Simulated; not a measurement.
**InBi under changes of volume**

One of the cells (29.752 Å³/atom); the others are scaled copies at fixed shape and fractional positions:

```
CELL_PARAMETERS angstrom
4.95890 0.00000 0.00000
0.00000 4.95890 0.00000
0.00000 0.00000 4.83960
ATOMIC_POSITIONS crystal
Bi 0.50000 0.00000 0.60820
Bi 0.00000 0.50000 0.39180
In 0.50000 0.50000 0.00000
In 0.00000 0.00000 0.00000
```

| Property | Result |
| --- | --- |
| Program | unnamed code |
| Functional | LDA |
| Potentials or basis | built-in PAW |
| Cutoff | 420 eV (not typed: the program's choice for these potentials) |
| k mesh | 6 × 6 × 6 |
| Occupations | fermi-dirac, width 0.05 eV |
| Spin | spin-orbit coupling, no magnetisation |

```csv
volume (Å³/atom),energy over the lowest point (meV/atom),pressure (GPa),largest force (eV/Å)
27.967,?,?,?
28.562,0.00,0.5,0.000
29.157,0.23,-0.5,0.061
29.752,3.95,-1.4,0.116
30.347,10.74,-2.2,0.165
30.942,20.22,-2.9,0.210
31.537,32.08,-3.5,0.250
```

Q: What does the run at 27.967 Å³/atom give?

A: Energy over the lowest point 3.73 meV/atom; pressure 1.6 GPa; largest force 0.067 eV/Å.

Worked out: A Birch-Murnaghan fit of order 3 (a polynomial in V^(-2/3)) to the other rows has its minimum at 28.82 Å³/atom with B0 = V·E''(V) = 49 GPa and B' = 5.2 at fixed shape and positions, which overstates the stiffness. It gives 3.73 meV/atom at 27.967 Å³/atom, against the run's 3.73, and -dE/dV = 1.6 GPa, against 1.6.

Energies are extrapolated to zero smearing.

Caveats: the PAW data sets come from PBE, with cores solved anew for the run's functional, which leaves a small shift of forces and pressure.

Cost: 7 timed runs behind this (LDA single point with spin-orbit coupling; inputs of 4 atoms) needed 28 to 49 s of wall time each (median 32 s), on 2 threads of Arm Neoverse V1. Launch command: `dft run input.yaml --threads 2 --pin off --max-ram 5120MiB --backend cpu --events-out ev --progress --plain --runs-dir out`. The hosts were shared with other jobs. The program was a development build.
